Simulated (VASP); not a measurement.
Runs of VASP 6.6.1 on CrGa11As12 (a cell with a defect). The cell holds a defect, 24 atoms: a = 11.993 Å, b = 7.996 Å, c = 7.996 Å, α = 60.00°, β = 60.00°, γ = 60.00°. 

```csv
task,level,U,fixed moment (μB),cell,k mesh,grid for exact exchange (PRECFOCK),screening parameter,mesh quality,moment (μB),largest force (eV/Å)
single point,PBEsol+U,Cr d U = 3 eV,-,as given,2 × 2 × 2,-,-,coarse,3.75,(a)
single point,PBEsol+U,Cr d U = 5 eV,2,as given,2 × 2 × 2,-,-,coarse,2.00,0.33
single point,PBEsol+U,Cr d U = 3 eV,4,as given,2 × 2 × 2,-,-,coarse,4.00,0.42
single point,PBEsol+U,Cr d U = 3 eV,2,as given,2 × 3 × 3,-,-,not flagged,2.00,(b)
relaxation of the atoms,PBEsol+U,Cr d U = 3 eV,2,"atoms relaxed from: atoms moved at random, drawn with an rms of 0.05 Å",2 × 2 × 2,-,-,coarse,2.00,0.03
single point,PBEsol,-,2,as given,2 × 2 × 2,-,-,coarse,2.00,0.62
single point,HSE06,-,2,as given,2 × 2 × 2,Fast,0.2 1/A,coarse,2.00,0.13
```

Alike in all rows: potentials or basis VASP PAW PBE potentials, release 64 (Cr_pv, Ga_d, As); spin collinear, ferromagnetic start; cutoff (eV) 350; smearing gaussian 0.03 eV.

**Question.** Estimate the missing entries.

**Answer.** (a) 0.35; (b) 0.09.

Caveats: some runs use coarse meshes; the PAW data sets were made with another functional, which shifts forces and pressure a little; only a ferromagnetic start was run, and an antiferromagnetic order may lie lower in energy; the total moment is fixed, so each spin has its own Fermi level (some runs); the U is typed as a test and isn't derived for this compound (some runs).

Wall time of the runs with 24 atoms in the input: PBEsol single point, 4.9 min; PBEsol+U single point (4 runs), 5.7 to 10 min each; PBEsol+U relaxation, 31 min; HSE06 single point, 67 min. They ran on 4 MPI ranks of Intel Xeon 6975P-C (Granite Rapids). Launch command: `mpirun -np 4 vasp_std > vasp.out`. The times give a sense of scale, and aren't a controlled comparison. The hosts were shared, so the times are rough.
